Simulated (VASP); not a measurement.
Write the native input for VASP 6.6.1 that does the following.

| Item | Value |
| --- | --- |
| Task | single point |
| Functional | PBEsol |
| Potentials or basis | VASP PAW PBE potentials, release 64 (Si, Mo_sv) |
| Cutoff | 520 eV |
| k mesh | 6 × 6 × 6 |
| Occupations | gaussian, width 0.1 eV |
| Spin | no spin polarisation |
| Dipole correction | no |
| Further INCAR settings | ALGO = Fast; EDIFF = 1e-06; NBANDS = 16 |

The structure of SiMo lies in POSCAR:

```
SiMo
1.0
    3.0364465943      0.0000000000      0.0000000000
    0.0000000000      3.0364465943      0.0000000000
    0.0000000000      0.0000000000      3.0364465943
Si Mo
1 1
Direct
    0.5000000000      0.5000000000      0.5000000000
    0.0000000000      0.0000000000      0.0000000000
```

The cell comes from a database or a generator and needn't be the stable form of this composition.

The cell isn't the ideal one: Ru replaced by Mo, lengths x 1.019, strained and moved within the space group.

The input as run:

INCAR

```
SYSTEM = SiMo
PREC = Accurate ; ENCUT = 520
EDIFF = 1E-6 ; ISMEAR = 0
SIGMA = 0.1 ; LREAL = .False.
LASPH = .True. ; NELM = 80
ALGO = Fast ; ISIF = 2
LWAVE = .False. ; LCHARG = .False.
GGA = PS ; NBANDS = 16
```

KPOINTS

```
regular mesh
0
Gamma
  6 6 6
  0 0 0
```

Potentials or basis: VASP PAW PBE potentials, release 64 (Si, Mo_sv).

The run is started by

```sh
$ cat potpaw_PBE.64/Si/POTCAR potpaw_PBE.64/Mo_sv/POTCAR > POTCAR
$ mpirun -np 1 vasp_std > vasp.out
```

Results of the run:

The pressure is -1.9 GPa and the band gap on the k mesh is none (metal or under the smearing width).

Caveat: the PAW data sets were made with another functional, which shifts forces and pressure a little.

It took 5.1 s on 1 thread of Intel(R) Xeon(R) Platinum 8488C (Sapphire Rapids), on a shared host, peak memory 0.14 GiB.
